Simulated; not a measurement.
Crystal: LaS.

```
CELL_PARAMETERS angstrom
0.00000 2.92700 2.92700
2.92700 0.00000 2.92700
2.92700 2.92700 0.00000
ATOMIC_POSITIONS crystal
La 0.00000 0.00000 0.00000
S 0.50000 0.50000 0.50000
```

Base run:

```yaml
Program: an electronic-structure code
Functional: LDA
Potentials_or_basis: JTH PAW LDA
Cutoff: 840 eV
Density_cutoff: 4200 eV
k_mesh: 8 × 8 × 8
Occupations: fermi-dirac, width 0.05 eV
Spin: no spin polarisation
```

Its results: band gap on the k mesh none (metal or under the smearing width); pressure -3.5 GPa.

Task: The run is repeated on the same cell with these changes: functional from LDA to PBE; potentials or basis from JTH PAW LDA to built-in PAW; cutoff from 840 eV to 420 eV (not typed: the program's choice for these potentials). What comes out?

Result: Band gap on the k mesh none (metal or under the smearing width); pressure 1.3 GPa.

Caveats: spin-orbit coupling is left out, which moves the levels of the heavy elements.

Wall-clock times with 2 atoms in the input: PBE band structure, 1.7 s; LDA band structure, 4.2 s. They ran on 2 threads of Arm Neoverse V1. The times give a sense of scale, and aren't a controlled comparison. The hosts were shared with other jobs. The program was a development build.
